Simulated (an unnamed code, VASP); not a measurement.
# Li in VASP and in the unnamed code

File INCAR:

```
ALGO = Normal ; EDIFF = 1E-8
ENCUT = 520 ; GGA = PE
ISIF = 2 ; ISMEAR = -1
LASPH = True ; LCHARG = False
LEFG = True ; LREAL = False
LWAVE = False ; NBANDS = 10
NELM = 80 ; PREC = Accurate
SIGMA = 0.08
```

File KPOINTS:

```
k-points
0
Gamma
  15 15 8
```

The input POSCAR:

```
Li
1.0
    3.0795757388      0.0000000000      0.0000000000
   -1.5397878694      2.6669908227      0.0000000000
    0.0000000000      0.0000000000      5.0415520381
Li
2
Direct
    0.3333333333      0.6666666667      0.2500000000
    0.6666666667      0.3333333333      0.7500000000
```

Input for the unnamed code:

```yaml
crystal:
  lattice:
    - [3.0795757388, 0.0, 0.0]
    - [-1.5397878694, 2.6669908227, 0.0]
    - [0.0, 0.0, 5.0415520381]
  atoms:
    - { symbol: Li, position: [0.3333333333, 0.6666666667, 0.25] }
    - { symbol: Li, position: [0.6666666667, 0.3333333333, 0.75] }
kpoints:
  mp_grid: { grid: [15, 15, 8] }
scf:
  occupations: { method: fermi_dirac, width: 0.08 }
hamiltonian:
  xc: pbe
  pseudopotentials: { kind: paw }
output:
  forces: true
  stress: true
  eigenvalues: true
  efg: { contact_densities: true }
```

Change from the starting cell: volume scaled by 0.97, PAW files.

Alike in both runs: task electric field gradients; functional PBE; k mesh 15 × 15 × 8; occupations fermi-dirac, width 0.08 eV; no spin polarisation.

```csv
,VASP,unnamed code
version,VASP 6.6.1,unnamed code
potentials or method,"VASP PAW PBE potentials, release 64 (Li_sv)","PAW with the unnamed code's default frozen-core files, scalar-relativistic"
plane-wave cutoff (eV),520,420
valence electrons in the cell,6,6
```

```tsv
	VASP	unnamed code	unnamed code less VASP
Vzz of the field gradient on the site that differs most (V/Å²)	0.0	0.0	+0.01
```

The functional is the same, so the differences come from potentials, cutoffs and numerics.

Cost of the runs:

- unnamed code: 2.5 s of wall time on 1 thread of an Arm Neoverse V2, started by `dft run input.yaml --threads 1 --pin off --max-ram 3072MiB --backend cpu --events-out ev --progress --plain --runs-dir out`.

Each time is that of a single run on a shared host, so it is rough. A time includes anything else that the run computed. The unnamed code was a development build.
